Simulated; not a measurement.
**WN2 (P-6m2): bands and what follows from them**

What do the bands of WN2 (P-6m2) imply? The runs give effective masses and transport coefficients.

Method: DFT PBE, scalar-relativistic, plane waves, PAW.

1 further run of the same task is left out (set aside as unsound or not needed).

### Step 1. The starting structure

It takes space group P-6m2 (No. 187, hexagonal). The conventional cell has a = 2.916 Å, b = 2.916 Å, c = 3.901 Å, α = 90.00°, β = 90.00°, γ = 120.00°. N (site symmetry 3m) is surrounded by 1 N at 1.42 Å. Around W (site symmetry -6m2) lie 6 N at 2.09 Å.

Coordinates:

```cif
data_structure
_symmetry_space_group_name_H-M 'P-6m2'
_symmetry_Int_Tables_number 187
_cell_length_a 2.9164
_cell_length_b 2.9164
_cell_length_c 3.9011
_cell_angle_alpha 90.000
_cell_angle_beta 90.000
_cell_angle_gamma 120.000
_cell_volume 28.74
loop_
_atom_site_label
_atom_site_type_symbol
_atom_site_symmetry_multiplicity
_atom_site_Wyckoff_symbol
_atom_site_fract_x
_atom_site_fract_y
_atom_site_fract_z
_atom_site_occupancy
N1 N 2 g 0.00000 0.00000 0.81825 1
W1 W 1 f 0.66667 0.33333 0.50000 1
```

The cell is the database one, not relaxed. At PBE, an earlier run found 3.34 GPa for this cell of 9.578 Å³/atom (14×14×10 mesh), mesh gap 1.22 eV. The cell is compressed at this level.

### Step 2. Bands on a fine mesh

input.yaml

```yaml
crystal:
  lattice:
    - [2.9164103312, -1.0e-10, 0.0]
    - [-1.4582051655, 2.5256854347, 0.0]
    - [0.0, 0.0, 3.9011068697]
  atoms:
    - { symbol: "N", position: [0.0, 0.0, 0.81824904] }
    - { symbol: "N", position: [0.0, 0.0, 0.18175096] }
    - { symbol: W, position: [0.6666666667, 0.3333333333, 0.5] }
basis:
  ecutwfc: 420
  ecutrho_ratio: 4
kpoints:
  mp_grid: { grid: [14, 14, 10] }
hamiltonian:
  xc: pbe
scf:
  occupations: { method: gaussian, width: 0.05 }
output:
  forces: true
  stress: true
  eigenvalues: true
  eigenstates:
    nscf_kmesh: { grid: [24, 24, 16] }
    de_dk: true
    e_range: [-2.5, 3.723205941627]
  write_density: true
  write_potential: true
  elf: true
  volumetric_format: npy
```

Started as:

```console
$ dft run input.yaml --threads 4 --pin off --max-ram 9216MiB --backend cpu --events-out ev --progress --plain --runs-dir out
```

The program printed:

```text
Warning: RAYON_NUM_THREADS=4 ignored (pool sized by the plan → 4); use --threads N
Engine: dft, x86_64-unknown-linux-gnu
Pseudopotentials: kind: paw
Pseudopotential: N, paw, valence charge 5, recommended cutoff 420 eV (normal), N.paw
Pseudopotential: W, paw, valence charge 14, recommended cutoff 420 eV (normal), W.paw
Functional definition: PBE
  parameter kappa = 0.804
  parameter beta = 0.06672455060314922
  exchange = pbe_x(kappa = kappa, mu = beta*pi^2/3)
  correlation = pbe_c(beta = beta)
Crystal: 3 atoms, lattice volume = 28.735 Å³
Basis set: ecut = 420 eV, 565 PW (Γ), exchange–correlation on 40×40×54 points (8 copies of the dense FFT grid, shifted against one another)
Bands: 16, of which v1, the nominal top of the filled ones, is band 12 counted from 1 (11 counted from 0)
Symmetry: 12 space group operations
Space group: P-6m2 (ITA 187), of the structure as read, at distance tolerance 3.1e-5 Å
k-points: 144 of 1960 (time reversal used)
Non-local potential: N, projectors of the file, l = 0: 2, l = 1: 2, l = 2: 1
Non-local potential: W, projectors of the file, l = 0: 3, l = 1: 2, l = 2: 2, l = 3: 1
PAW form: soft (Blöchl's): semilocal exchange-correlation on the pseudo side does not see the compensation charge
PAW one-centre angular grid: N, 110 points (default); XC on 64 Gauss nodes
PAW one-centre angular grid: W, 590 points (default); XC on 64 Gauss nodes
Initial density: superposition of atomic densities (neutral atoms: chi_scale 0, normalization atom), corrected by the library's trained network
Initial wavefunctions: pseudopotential atomic-orbital guess
Functional: x = pbe(κ = 0.804, μ = 0.2195149727645171), c = pbe(β = 0.06672455060314922)
SCF iter   1: F=—  HF=-11153.612156 eV  |F-HF|=—  |Δ(HF+E_count)|=         —  Δρ=1.05e-2  dr2=1.62e-2  ethr=1.77e-3  ⟨swp⟩=6.0  Hψ=12346  notcnv=0
preconditioner: auto → none  [insulator: Δε(μ)=1.220 eV  Ē_g=11.862 eV  σ=0.050 eV  W_gap=1.00  n_scr=8 (ndim 8)  ℏωp=27.7 eV  f_vac=0.001  D(μ)=0.00/eV (n_scr^D=0)  ε∞_Penn≈6.5]
SCF iter   2: F=—  HF=-11153.612335 eV  |F-HF|=—  |Δ(HF+E_count)|=   1.80e-4  Δρ=5.05e-3  dr2=2.85e-3  ethr=6.73e-5  ⟨swp⟩=1.1  Hψ=3471  notcnv=0
SCF iter   3: F=—  HF=-11153.613081 eV  |F-HF|=—  |Δ(HF+E_count)|=   7.46e-4  Δρ=5.82e-4  dr2=6.47e-5  ethr=1.19e-5  ⟨swp⟩=1.8  Hψ=2867  notcnv=0
SCF iter   4: F=—  HF=-11153.613074 eV  |F-HF|=—  |Δ(HF+E_count)|=   6.76e-6  Δρ=1.25e-4  dr2=1.18e-6  ethr=2.70e-7  ⟨swp⟩=2.0  Hψ=3329  notcnv=0
SCF iter   5: F=—  HF=-11153.613078 eV  |F-HF|=—  |Δ(HF+E_count)|=   3.53e-6  Δρ=2.32e-5  dr2=4.18e-8  ethr=4.91e-9  ⟨swp⟩=2.0  Hψ=3865  notcnv=0
SCF iter   6: F=—  HF=-11153.613078 eV  |F-HF|=—  |Δ(HF+E_count)|=   3.28e-8  Δρ=3.38e-6  dr2=1.23e-9  ethr=1.74e-10  ⟨swp⟩=2.1  Hψ=3458  notcnv=0
SCF iter   7: F=—  HF=-11153.613078 eV  |F-HF|=—  |Δ(HF+E_count)|=  9.30e-10  Δρ=3.83e-7  dr2=1.41e-11  ethr=5.11e-12  ⟨swp⟩=2.0  Hψ=3698  notcnv=0
SCF iter   8: F=-11153.613078 eV  HF=-11153.613078 eV  |F-HF|=1.82e-12  |Δ(HF+E_count)|=  2.55e-11  Δρ=5.31e-8  dr2=3.31e-13  ethr=1.00e-12  ⟨swp⟩=6.3  Hψ=10344  notcnv=0
SCF 1 converged in 8 iterations: F = -11153.613078 eV  dr2 = 3.31e-13
NSCF: frozen V_eff on 549 k-points
SCF converged after 8 iterations
Free energy (F): -11153.613078 eV
Harris-Foulkes:  -11153.613078 eV  (|F-HF|=1.82e-12)
Internal energy: -11153.613078 eV  (E = F + TS)
E sigma→0 (E₀):  -11153.613078 eV
Fermi energy:    18.210626 eV
--- Per-component energies (eV) ---
  E_band       = -87.283537
  E_kinetic    = 715.500300
  E_local      = -1062.699487  (includes V_loc(G=0)·N_el)
  E_nonlocal   = 90.145433
  E_hartree    = 362.409102
  E_xc         = -387.452455
  E_vxc        = -392.073222  (∫ρ·V_xc dr)
  E_paw        = -8816.777436  (= ΣΔE_a)
  E_vpaw       = -162.974910  (= ΣTr[D̂ρ^β])
  E_aug_tail   = 0.000148  (compensation charges beyond the density's cutoff)
  E_ewald      = -2054.738683
  E_smearing   = -0.000000  (= −TS)
  E_closure    = 0.000000  (closes the sum)
  Σ components = -11153.613078   (vs F -11153.613078, Δ=0.00e0)
--- Forces (eV/Å), atoms counted from 1 ---
  atom   1  N      0.00000000    -0.00000000     0.03829180
  atom   2  N     -0.00000000    -0.00000000    -0.03829180
  atom   3  W      0.00000000     0.00000000     0.00000000
  max |Σ_I F_I| component: 1.30e-16 eV/Å
--- Stress (GPa, compression-positive) ---
        3.022129      -0.000000       0.000000
       -0.000000       3.022129       0.000000
        0.000000       0.000000       3.986756
  P = ⅓ Tr σ = 3.3437 GPa (33.437 kbar)
--- Band table (eV; the first three rows and the last of 144) ---
  k-point 0: bands = ["-57.0378", "-21.2750", "-21.0608", "-21.0608", "-3.0296", "5.6923", "6.4725", "11.5921", "11.5921", "15.5737", "15.5737", "16.5409", "19.0418", "19.0418", "21.2088", "21.9775"]
  k-point 1: bands = ["-57.0377", "-21.2787", "-21.0607", "-21.0607", "-2.9540", "4.7857", "7.4520", "11.6472", "11.6472", "15.3475", "15.3475", "16.4674", "19.2540", "19.2540", "21.2417", "21.9480"]
  k-point 2: bands = ["-57.0376", "-21.2883", "-21.0603", "-21.0603", "-2.7408", "3.6846", "8.7737", "11.8098", "11.8098", "14.8204", "14.8204", "16.1959", "19.6923", "19.6923", "21.3841", "21.9160"]
  k-point 143: bands = ["-56.9719", "-21.7200", "-21.5549", "-21.1156", "-1.6244", "4.1119", "8.9122", "10.2861", "11.5849", "13.5122", "14.4164", "17.5990", "19.1034", "19.8360", "22.0841", "23.2166"]
--- Fermi surface from the table of eigenstates not read: on its mesh, or on one of the eight of every second point, the electrons fill whole bands (an insulator's do; a metal wants a denser output.eigenstates.nscf_kmesh) ---
```

It took 13 s on 4 threads of Intel Xeon at 2.50GHz (Skylake/Cascade Lake), shared host; peak memory 0.48 GiB.

This gives: volume 9.578 Å³/atom, pressure 3.34 GPa, gap on the mesh 1.22 eV.

Density in a lattice plane of the grid's cell (edges 2.92 and 3.90 Å, at 1.000 of the third edge), which holds N.

Values in e/Å³, 12 rows by 8 columns:
```
2.81 1.97 0.65 0.19 0.10 0.19 0.65 1.97
3.39 3.02 1.01 0.30 0.16 0.30 1.01 3.02
3.32 2.72 1.02 0.38 0.24 0.38 1.02 2.72
1.61 1.24 0.68 0.46 0.44 0.46 0.68 1.24
0.54 0.50 0.50 0.74 0.97 0.74 0.50 0.50
0.30 0.32 0.47 1.00 1.43 1.00 0.47 0.32
0.54 0.50 0.50 0.74 0.97 0.74 0.50 0.50
1.61 1.24 0.68 0.46 0.44 0.46 0.68 1.24
3.32 2.72 1.02 0.38 0.24 0.38 1.02 2.72
3.39 3.02 1.01 0.30 0.16 0.30 1.01 3.02
2.81 1.97 0.65 0.19 0.10 0.19 0.65 1.97
2.09 1.30 0.45 0.14 0.08 0.14 0.45 1.30
```
Columns run along the first of these edges and rows up along the second, over one cell in 8 and 12 even steps from the bottom left corner. Atoms in the plane (fractional): N at (1.00, 0.82), N at (1.00, 0.18).

ELF in the same plane.

Values, 12 rows by 8 columns:
```
0.48 0.65 0.56 0.21 0.06 0.21 0.56 0.65
0.03 0.59 0.79 0.40 0.12 0.40 0.79 0.59
0.29 0.74 0.82 0.34 0.11 0.34 0.82 0.74
0.63 0.72 0.51 0.18 0.12 0.18 0.51 0.72
0.36 0.33 0.21 0.25 0.34 0.25 0.21 0.33
0.12 0.13 0.17 0.38 0.53 0.39 0.16 0.13
0.36 0.33 0.21 0.25 0.34 0.25 0.21 0.33
0.63 0.72 0.51 0.18 0.12 0.18 0.51 0.72
0.29 0.74 0.82 0.34 0.11 0.34 0.82 0.74
0.03 0.59 0.79 0.40 0.12 0.40 0.79 0.59
0.48 0.65 0.56 0.21 0.06 0.21 0.56 0.65
0.86 0.70 0.32 0.08 0.03 0.08 0.32 0.70
```
Columns run along the first of these edges and rows up along the second, over one cell in 8 and 12 even steps from the bottom left corner. Atoms in the plane (fractional): N at (1.00, 0.82), N at (1.00, 0.18).

Both are smooth fields of the valence electrons: close to the nuclei they are not physical.

Maxima of ELF outside the ion cores: 0.87 beside N, off the lines to its neighbours, 0.7 Å from N; 0.86 on the N–N line, 0.7 Å from N; 0.64 between the atoms, 1.7 Å from W.

ELF in the plane through atom 1 (N) and two of its nearest W neighbours, 7.2 Å on a side, that atom in the middle and its first bond to the right.

Ten even steps from ' ' (0.01) to '@' (0.85):
```
@@##::--**######--::--::....==############%%**::::
--::....::--::::::----::....--##@@%%**--::......::
    ::##@@@@%%**--::--******==--**##++::      ..**
    --%%%%****%%**::####++**##--......        ::**
  ..==##++..==@@##--##**..--%%==......    ..::==##
--==++**####%%@@**::++####%%##--::--::....==**####
++####++====++==::....------::::----......==%%%%##
--**##++--..      ::**%%%%**==--::--==++==--++%%##
==::--::..        ++@@@@%%%%%%==::##%%**##**::::--
**......        ..==##==  ++@@**--##==  ==%%--....
**::::::..  ..--==++####**%%@@**::####**%%##::::::
::::----....::++##****++******::..::==++==::::----
::::::::....::==####++::....    ::++****==--::::::
==::--**####**----==--..      ..++@@@@@@%%##--::##
##--++%%----##++......        ..++%%--..##@@====%%
@@--++##====%%++........  ..::--++##++++@@@@====##
##::::**####**::::--::....--**********##%%##::..==
......::--::::::----......::**%%##++--::......::==
  ::##@@@@%%**--::--**##**==--==++--..      ..**@@
```
Atoms in the plane (Å from the middle): N (-2.0, 2.1), W (0.1, 2.1), W (-2.3, -2.2), N (0.0, 0.0), W (2.1, 0.0), N (2.0, -2.1).

### Step 3. Levels about the band edges

input.yaml

```yaml
crystal:
  lattice:
    - [2.9164103312, -1.0e-10, 0.0]
    - [-1.4582051655, 2.5256854347, 0.0]
    - [0.0, 0.0, 3.9011068697]
  atoms:
    - { symbol: "N", position: [0.0, 0.0, 0.81824904] }
    - { symbol: "N", position: [0.0, 0.0, 0.18175096] }
    - { symbol: W, position: [0.6666666667, 0.3333333333, 0.5] }
basis:
  ecutwfc: 420
  ecutrho_ratio: 4
kpoints:
  mp_grid: { grid: [14, 14, 10] }
hamiltonian:
  xc: pbe
scf:
  occupations: { method: gaussian, width: 0.05 }
output:
  forces: true
  stress: true
  eigenvalues: true
  eigenstates:
    kpoints:
      - [0.333333333, 0.333333333, -0.5]
      - [0.338903267, 0.330548367, -0.5]
      - [0.3277634, 0.3361183, -0.5]
      - [0.333333333, 0.338157037, -0.5]
      - [0.333333333, 0.328509629, -0.5]
      - [0.333333333, 0.333333333, -0.492549435]
      - [0.333333333, 0.333333333, -0.507450565]
      - [0.337271871, 0.334774938, -0.5]
      - [0.329394796, 0.331891728, -0.5]
      - [0.337271871, 0.331364064, -0.494731655]
      - [0.329394796, 0.335302602, -0.505268345]
      - [0.333333333, 0.336744207, -0.494731655]
      - [0.333333333, 0.32992246, -0.505268345]
      - [0.336549136, 0.334510399, -0.495698414]
      - [0.330117531, 0.332156268, -0.504301586]
      - [0.25, 0.25, -0.5]
      - [0.255569933, 0.247215033, -0.5]
      - [0.244430067, 0.252784967, -0.5]
      - [0.25, 0.254823704, -0.5]
      - [0.25, 0.245176296, -0.5]
      - [0.25, 0.25, -0.492549435]
      - [0.25, 0.25, -0.507450565]
      - [0.253938538, 0.251441605, -0.5]
      - [0.246061462, 0.248558395, -0.5]
      - [0.253938538, 0.248030731, -0.494731655]
      - [0.246061462, 0.251969269, -0.505268345]
      - [0.25, 0.253410874, -0.494731655]
      - [0.25, 0.246589126, -0.505268345]
      - [0.253215803, 0.251177065, -0.495698414]
      - [0.246784197, 0.248822935, -0.504301586]
    de_dk: true
    e_range: [-1.129706312572, 1.203519244403]
```

Started as:

```console
$ dft run input.yaml --threads 4 --pin off --max-ram 9216MiB --backend cpu --events-out ev --progress --plain --runs-dir out
```

The program printed:

```text
Warning: RAYON_NUM_THREADS=4 ignored (pool sized by the plan → 4); use --threads N
[... 9 set-up lines as earlier in the session ...]
Crystal: 3 atoms, lattice volume = 28.735 Å³
Basis set: ecut = 420 eV, 565 PW (Γ), exchange–correlation on 40×40×54 points (8 copies of the dense FFT grid, shifted against one another)
Bands: 16, of which v1, the nominal top of the filled ones, is band 12 counted from 1 (11 counted from 0)
[... 2 set-up lines as earlier in the session ...]
k-points: 144 of 1960 (time reversal used)
[... 8 set-up lines as earlier in the session ...]
SCF iter   1: F=—  HF=-11153.612156 eV  |F-HF|=—  |Δ(HF+E_count)|=         —  Δρ=1.05e-2  dr2=1.62e-2  ethr=1.77e-3  ⟨swp⟩=6.0  Hψ=12346  notcnv=0
preconditioner: auto → none  [insulator: Δε(μ)=1.220 eV  Ē_g=11.862 eV  σ=0.050 eV  W_gap=1.00  n_scr=8 (ndim 8)  ℏωp=27.7 eV  f_vac=0.001  D(μ)=0.00/eV (n_scr^D=0)  ε∞_Penn≈6.5]
SCF iter   2: F=—  HF=-11153.612335 eV  |F-HF|=—  |Δ(HF+E_count)|=   1.80e-4  Δρ=5.05e-3  dr2=2.85e-3  ethr=6.73e-5  ⟨swp⟩=1.1  Hψ=3471  notcnv=0
SCF iter   3: F=—  HF=-11153.613081 eV  |F-HF|=—  |Δ(HF+E_count)|=   7.46e-4  Δρ=5.82e-4  dr2=6.47e-5  ethr=1.19e-5  ⟨swp⟩=1.8  Hψ=2867  notcnv=0
SCF iter   4: F=—  HF=-11153.613074 eV  |F-HF|=—  |Δ(HF+E_count)|=   6.76e-6  Δρ=1.25e-4  dr2=1.18e-6  ethr=2.70e-7  ⟨swp⟩=2.0  Hψ=3329  notcnv=0
SCF iter   5: F=—  HF=-11153.613078 eV  |F-HF|=—  |Δ(HF+E_count)|=   3.53e-6  Δρ=2.32e-5  dr2=4.18e-8  ethr=4.91e-9  ⟨swp⟩=2.0  Hψ=3865  notcnv=0
SCF iter   6: F=—  HF=-11153.613078 eV  |F-HF|=—  |Δ(HF+E_count)|=   3.28e-8  Δρ=3.38e-6  dr2=1.23e-9  ethr=1.74e-10  ⟨swp⟩=2.1  Hψ=3458  notcnv=0
SCF iter   7: F=—  HF=-11153.613078 eV  |F-HF|=—  |Δ(HF+E_count)|=  9.30e-10  Δρ=3.83e-7  dr2=1.41e-11  ethr=5.11e-12  ⟨swp⟩=2.0  Hψ=3698  notcnv=0
SCF iter   8: F=-11153.613078 eV  HF=-11153.613078 eV  |F-HF|=1.82e-12  |Δ(HF+E_count)|=  2.55e-11  Δρ=5.31e-8  dr2=3.31e-13  ethr=1.00e-12  ⟨swp⟩=6.3  Hψ=10344  notcnv=0
SCF 1 converged in 8 iterations: F = -11153.613078 eV  dr2 = 3.31e-13
NSCF: frozen V_eff on 30 k-points
SCF converged after 8 iterations
Free energy (F): -11153.613078 eV
Harris-Foulkes:  -11153.613078 eV  (|F-HF|=1.82e-12)
Internal energy: -11153.613078 eV  (E = F + TS)
E sigma→0 (E₀):  -11153.613078 eV
Fermi energy:    18.210626 eV
--- Per-component energies (eV) ---
  E_band       = -87.283537
  E_kinetic    = 715.500300
  E_local      = -1062.699487  (includes V_loc(G=0)·N_el)
  E_nonlocal   = 90.145433
  E_hartree    = 362.409102
  E_xc         = -387.452455
  E_vxc        = -392.073222  (∫ρ·V_xc dr)
  E_paw        = -8816.777436  (= ΣΔE_a)
  E_vpaw       = -162.974910  (= ΣTr[D̂ρ^β])
  E_aug_tail   = 0.000148  (compensation charges beyond the density's cutoff)
  E_ewald      = -2054.738683
  E_smearing   = -0.000000  (= −TS)
  E_closure    = 0.000000  (closes the sum)
  Σ components = -11153.613078   (vs F -11153.613078, Δ=0.00e0)
--- Forces (eV/Å), atoms counted from 1 ---
  atom   1  N      0.00000000    -0.00000000     0.03829180
  atom   2  N     -0.00000000    -0.00000000    -0.03829180
  atom   3  W      0.00000000     0.00000000     0.00000000
  max |Σ_I F_I| component: 1.30e-16 eV/Å
--- Stress (GPa, compression-positive) ---
        3.022129      -0.000000       0.000000
       -0.000000       3.022129       0.000000
        0.000000       0.000000       3.986756
  P = ⅓ Tr σ = 3.3437 GPa (33.437 kbar)
--- Band table (eV; the first three rows and the last of 144) ---
  k-point 0: bands = ["-57.0378", "-21.2750", "-21.0608", "-21.0608", "-3.0296", "5.6923", "6.4725", "11.5921", "11.5921", "15.5737", "15.5737", "16.5409", "19.0418", "19.0418", "21.2088", "21.9775"]
  k-point 1: bands = ["-57.0377", "-21.2787", "-21.0607", "-21.0607", "-2.9540", "4.7857", "7.4520", "11.6472", "11.6472", "15.3475", "15.3475", "16.4674", "19.2540", "19.2540", "21.2417", "21.9480"]
  k-point 2: bands = ["-57.0376", "-21.2883", "-21.0603", "-21.0603", "-2.7408", "3.6846", "8.7737", "11.8098", "11.8098", "14.8204", "14.8204", "16.1959", "19.6923", "19.6923", "21.3841", "21.9160"]
  k-point 143: bands = ["-56.9719", "-21.7200", "-21.5549", "-21.1156", "-1.6244", "4.1119", "8.9122", "10.2861", "11.5849", "13.5122", "14.4164", "17.5990", "19.1034", "19.8360", "22.0841", "23.2166"]
```

Wall time 5.2 s (4 threads of Intel Xeon at 2.50GHz (Skylake/Cascade Lake), shared host); peak memory 0.41 GiB.

Read off: volume 9.578 Å³/atom, pressure 3.34 GPa, gap on the mesh 1.22 eV.

(Part 1 of 2 ends here.)
